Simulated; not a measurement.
## What is wrong with this input? (Mo₂N)

Intended: Mo₂N, PBE, plane waves and PAW. The input:

```yaml
crystal:
  lattice:
    - [-2.1, 2.1, 4.0]
    - [2.1, -2.1, 4.0]
    - [2.1, 2.1, -4.0]
  atoms:
    - { symbol: Mo, position: [0.258, 0.258, 0.0] }
    - { symbol: Mo, position: [0.008, 0.508, 0.5] }
    - { symbol: Mo, position: [0.492, 0.992, 0.5] }
    - { symbol: Mo, position: [0.742, 0.742, 0.0] }
    - { symbol: "N", position: [0.0, 0.0, 0.0] }
    - { symbol: "N", position: [0.75, 0.25, 0.5] }
basis:
  ecutwfc: 90
kpoints:
  mp_grid: { grid: [12, 12, 12] }
hamiltonian:
  xc: pbe
scf:
  occupations: { method: gaussian, width: 0.1 }
  max_iter: 66
output:
  forces: true
  stress: true
  eigenvalues: true
```

Command:

```bash
dft run input.yaml --threads 1 --pin off --max-ram 2560MiB --backend cpu --events-out ev --progress --plain --runs-dir out
```

Output, shortened (HF is the Harris–Foulkes energy, dr2 the density residual in eV):

```text
Warning: basis.ecutwfc = 90 eV is below the records' recommended 420 eV, and the density's cutoff is lower with it unless basis.ecutrho_ratio is high enough to keep the records' density cutoff: compare with a run at a higher cutoff
Pseudopotential: Mo, paw, valence charge 14, recommended cutoff 420 eV (normal)
Pseudopotential: N, paw, valence charge 5, recommended cutoff 420 eV (normal)
Crystal: 6 atoms, lattice volume = 70.560 Å³
Basis set: ecut = 90 eV, 131 PW (Γ), exchange–correlation on 32×32×32 points (8 copies of the dense FFT grid, shifted against one another)
Bands: 40, of which v1, the nominal top of the filled ones, is band 33 counted from 1 (32 counted from 0)
Symmetry: 16 space group operations
Space group: I41/amd (ITA 141), of the structure as read, at distance tolerance 4.1e-5 Å
k-points: 163 of 1728
Initial density: superposition of atomic densities, corrected by the library's trained network
SCF iter   1: HF=-20230.715948 eV  Δρ=5.89e-1  dr2=1.91e2
SCF iter   2: HF=-20155.771053 eV  Δρ=3.78e-1  dr2=8.10e1
SCF iter   3: HF=-20100.114080 eV  Δρ=2.79e-2  dr2=5.95e-1
SCF iter   4: HF=-20100.054387 eV  Δρ=4.08e-3  dr2=9.43e-3
SCF iter   5: HF=-20100.051733 eV  Δρ=8.27e-4  dr2=2.98e-4
SCF iter   6: HF=-20100.051691 eV  Δρ=7.45e-5  dr2=2.82e-6
SCF iter   7: HF=-20100.048491 eV  Δρ=4.38e-5  dr2=8.70e-7
SCF iter   8: F=-20100.048491 eV  HF=-20100.048491 eV  Δρ=1.43e-5  dr2=9.18e-8
SCF 1 converged in 8 iterations: F = -20100.048491 eV  dr2 = 9.18e-8
SCF converged after 8 iterations
Free energy (F): -20100.048491 eV
E sigma→0 (E₀):  -20100.038950 eV
Entropy (-TS):   -0.019081 eV (-3.180 meV/atom)
Fermi energy:    26.592380 eV
--- Forces (eV/Å), atoms counted from 1 ---
  atom   1  Mo     0.00000000    -0.00000000    -2.98368126
  atom   2  Mo     0.00000000    -0.00000000    -2.98368126
  atom   3  Mo    -0.00000000    -0.00000000     2.98368126
  atom   4  Mo     0.00000000     0.00000000     2.98368126
  atom   5  N      0.00000000     0.00000000     0.00000000
  atom   6  N      0.00000000    -0.00000000     0.00000000
--- Stress (GPa, compression-positive) ---
       70.497536       0.000000      -0.000000
        0.000000      70.497536      -0.000000
        0.000000       0.000000      70.893321
  P = ⅓ Tr σ = 70.6295 GPa (706.295 kbar)
```

Task: The run finished without an error. What is wrong all the same?

Result: The fault is a cutoff far under the potentials' need. The plane waves can't represent the pseudo-wavefunctions. The cure is the recommended cutoff.

Mended input, as a difference (which also takes the iteration limit of the reference run):

```diff
 basis:
-  ecutwfc: 90
+  ecutwfc: 420
 scf:
-  max_iter: 66
```

The mended run converges, with a largest force of 0.397 eV/Å, a pressure of 10.62 GPa. The faulty run's energy lay 82.27 eV per atom higher.

The mended run took 37 s on 1 thread of Arm Neoverse V2, on a shared host, peak memory 0.55 GiB.